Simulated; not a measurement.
# ZnO with Ga replacing Zn: Gradients around a point defect

Defect: Ga replacing Zn, cell charge +1, 32 atoms; a supercell of ZnO (wurtzite type, P6_3mc) built from an entry of the Crystallography Open Database (COD), with all atoms left at the host's positions.

Space group P3m1 (No. 156); a = 6.4986, c = 10.4114 Å, γ = 120.00°.

| site | Wyckoff | site symmetry | x | y | z |
| --- | --- | --- | --- | --- | --- |
| Ga | 1a | 3m. | 0.0000 | 0.0000 | 0.2500 |
| Zn2 | 1a | 3m. | 0.0000 | 0.0000 | 0.7500 |
| Zn3 | 3d | .m. | 0.0000 | 0.5000 | 0.2500 |
| Zn4 | 3d | .m. | 0.0000 | 0.5000 | 0.7500 |
| Zn9 | 3d | .m. | 0.1667 | 0.8333 | 0.0000 |
| Zn10 | 3d | .m. | 0.1667 | 0.8333 | 0.5000 |
| Zn15 | 1c | 3m. | 0.6667 | 0.3333 | 0.0000 |
| Zn16 | 1c | 3m. | 0.6667 | 0.3333 | 0.5000 |
| O17 | 3d | .m. | 0.1667 | 0.8333 | 0.1895 |
| O18 | 3d | .m. | 0.1667 | 0.8333 | 0.6895 |
| O23 | 1c | 3m. | 0.6667 | 0.3333 | 0.1895 |
| O24 | 1c | 3m. | 0.6667 | 0.3333 | 0.6895 |
| O25 | 1a | 3m. | 0.0000 | 0.0000 | 0.4395 |
| O26 | 1a | 3m. | 0.0000 | 0.0000 | 0.9395 |
| O27 | 3d | .m. | 0.0000 | 0.5000 | 0.4395 |
| O28 | 3d | .m. | 0.0000 | 0.5000 | 0.9395 |

One atom of each set is listed.

Computed with an electronic-structure code: DFT, PBE, plane waves and PAW, scalar-relativistic, 420 eV cutoff, Γ-centred 3×3×2 k-points, Fermi–Dirac smearing 0.01 eV, cell charge +1.

Conventions: |V_zz| ≥ |V_yy| ≥ |V_xx|, η = (V_xx − V_yy)/V_zz, C_Q = eQV_zz/h.

Moments used: Q(69Ga) = 171.0 mb; Q(17O) = -25.58 mb; Q(67Zn) = 122.0 mb.

The last gradient column comes from a run on the pure host: its own cell of 4 atoms at the same lattice, PBE, 12×12×7 k-points, atoms as given. Small differences can come from the two k-meshes. Its pressure is 5 GPa.

(1) List the sites by distance from the defect with their parameters.

## Answers

(1) The run is not spin-polarised.

| site | atoms alike | distance (Å) | to the next image (Å) | V_zz (10²¹ V/m²) | η | C_Q (MHz) | V_zz (η) in the pure host |
| --- | --- | --- | --- | --- | --- | --- | --- |
| Ga | 1 | 0.00 | 6.50 | -0.21 | 0.00 | -0.887 | Zn 0.095 (0.00) |
| O25 | 1 | 1.97 | 6.79 | 4.18 | 0.00 | -2.59 | -0.18 (0.00) |
| O17 | 3 | 1.98 | 5.00 | 4.42 | 0.20 | -2.74 | -0.18 (0.00) |
| Zn9 | 3 | 3.21 | 5.60 | 1.69 | 0.16 | 5.00 | 0.095 (0.00) |
| Zn10 | 3 | 3.21 | 5.60 | 1.17 | 0.21 | 3.45 | 0.095 (0.00) |
| O26 | 1 | 3.23 | 7.18 | 0.39 | 0.00 | -0.240 | -0.18 (0.00) |
| O24 | 1 | 5.92 | 5.92 | 0.20 | 0.00 | -0.122 | -0.18 (0.00) |
| Zn4 | 3 | 6.14 | 6.14 | 0.47 | 0.20 | 1.39 | 0.095 (0.00) |

The nearest sites are listed, then the nearest (where missing) and the farthest of each element: 8 of 16 sites, with |V_zz| up to 1.50 on the others.

Against the pure host, among the host's own atoms, the gradient tensor moves most on O25 at 1.97 Å, by 4.37 along its most changed direction (V_zz from -0.18 to 4.18); on Zn4, the farthest listed (6.14 Å), it moves by 0.38. On O17 and Zn10 the largest value lies along another axis than in the host, so the two V_zz can't be compared directly. On O25, O26 and O24 the defect's part outweighs the host's, and V_zz turns sign along the same axis.

The impurity has 4 O at 1.97–1.98 Å; also 1 O at 3.23 Å.

The defect repeats with the cell of 32 atoms, so it feels its images. O24 and Zn4 lie about as near to a second image as to the first, so V_zz and η there (zeros too) aren't those beside a lone defect. A uniform background compensates the cell's charge. With a gap of 0.4 eV on this mesh, small gradients can still move by 0.1 × 10²¹ V/m² or more as the k-mesh gets denser. The neighbours have not yet relaxed around the defect (largest force 1.9 eV/Å), and relaxing can change the values around it severalfold.

Timing: of two timed runs behind this (inputs of 4 to 32 atoms), the shorter took 19 s of wall time and the longer 90 s, on one thread of Arm Neoverse N1 or Arm Neoverse V1. Launch command: `dft run input.yaml --threads 1 --pin off --max-ram 3072MiB --backend cpu --events-out ev --progress --plain --runs-dir out`. The machines were shared with other jobs. The program was a development build.
